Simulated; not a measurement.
# Pt: a single-point run

Aim: a sound single-point run of Pt.

The COD entry's cell or inner coordinates are ideal or old and differ from later refinements, so a difference from it is no clean test against experiment.

Method: Kohn-Sham DFT, with the functional, basis and potentials that each input names (as first typed).

## Step 1: The starting structure

Symmetry: Fm-3m, No. 225, cubic system. The conventional cell has a = 3.916 Å, b = 3.916 Å, c = 3.916 Å, α = 90.00°, β = 90.00°, γ = 90.00°. Pt (site symmetry m-3m) has 12 Pt at 2.77 Å in its first shell of neighbours.

Coordinates:

```
CELL_PARAMETERS angstrom
0.00000 1.95790 1.95790
1.95790 0.00000 1.95790
1.95790 1.95790 0.00000
ATOMIC_POSITIONS crystal
Pt 0.00000 0.00000 0.00000
```

## Step 2: Running it

The input, input.yaml:

```yaml
crystal:
  lattice:
    - [0.0, 1.9579, 1.9579]
    - [1.9579, 0.0, 1.9579]
    - [1.9579, 1.9579, 0.0]
  atoms:
    - { symbol: Pt, position: [0.0, 0.0, 0.0] }
kpoints:
  mp_grid: { grid: [18, 18, 18] }
scf:
  occupations: { method: fermi_dirac, width: 0.03 }
  max_iter: 100
hamiltonian:
  xc: pbe
  pseudopotentials: { kind: all_electron, lapw: { basis_error: 0.00025 } }
  hubbard: { sites: [{ species: Pt, l: f, u_eff: 4.0 }] }
output:
  forces: true
  stress: true
  eigenvalues: true
basis:
  ecutwfc: 400
```

Launch:

```
$ dft run input.yaml --threads 1 --pin off --max-ram 2048MiB --backend cpu --events-out ev --progress --plain --runs-dir out
```

What happens when this is run?

The run converged and reported no error, with warnings (filled band counts differ across k points). Convergence says nothing about whether the input makes sense.

The suspect setting: hamiltonian.hubbard.sites is [{species: Pt, l: f, u_eff: 4.0}]. U was placed on a shell that is absent, full or empty, where it has nothing to correct.

The test: delete hamiltonian.hubbard.sites.

Cost: of two timed runs behind this, the shorter took 17 s of wall time and the longer 24 s, on one thread of Intel Xeon 6975P-C (Granite Rapids). The hosts were shared with other jobs. The program was a development build.
